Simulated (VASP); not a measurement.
Input of a VASP 6.6.1 run:

Contents of INCAR:

```
SYSTEM = Th2N3
ALGO     = Normal         ! electronic algorithm
EDIFF    = 1E-8           ! SCF threshold, eV
ENCUT    = 520            ! plane-wave cutoff, eV
GGA      = PE             ! functional
ISIF     = 2              ! what is computed and relaxed
ISMEAR   = -1             ! smearing method
LASPH    = .TRUE.         ! aspherical terms in the spheres
LCHARG   = .FALSE.        ! write CHGCAR
LEFG     = .TRUE.       
LREAL    = .FALSE.        ! projectors in reciprocal space
LWAVE    = .FALSE.        ! write WAVECAR
NBANDS   = 28             ! bands
NELM     = 100            ! most SCF steps
PREC     = Accurate       ! precision mode
SIGMA    = 0.02           ! smearing width, eV
```

The input KPOINTS:

```
k-points
0
G
  6 6 4
  0 0 0
```

POSCAR

```
Th2N3
1.0
    3.8854992611      0.0000000000      0.0000000000
   -1.9427496306      3.3649410665      0.0000000000
    0.0000000000      0.0000000000      6.1846000000
Th N
2 3
Direct
    0.3333333333      0.6666666667      0.2416800000
    0.6666666667      0.3333333333      0.7583200000
    0.0000000000      0.0000000000      0.0000000000
    0.3333333333      0.6666666667      0.6497300000
    0.6666666667      0.3333333333      0.3502700000
```

Potentials or basis: VASP PAW PBE potentials, release 64 (Th, N).

The run is started by

```sh
$ cat potpaw_PBE.64/Th/POTCAR potpaw_PBE.64/N/POTCAR > POTCAR
$ mpirun -np 1 vasp_std > vasp.out
```

(1) Predict the largest force.

(2) What does it give for the pressure?

Answers

(1) 0.703 eV/Å.

(2) 1.1 GPa.

Cost: the VASP run behind this (5 atoms in its input) needed 1.8 min on one MPI rank of Intel Xeon Platinum 8259CL (Skylake/Cascade Lake). The host was shared with other jobs.
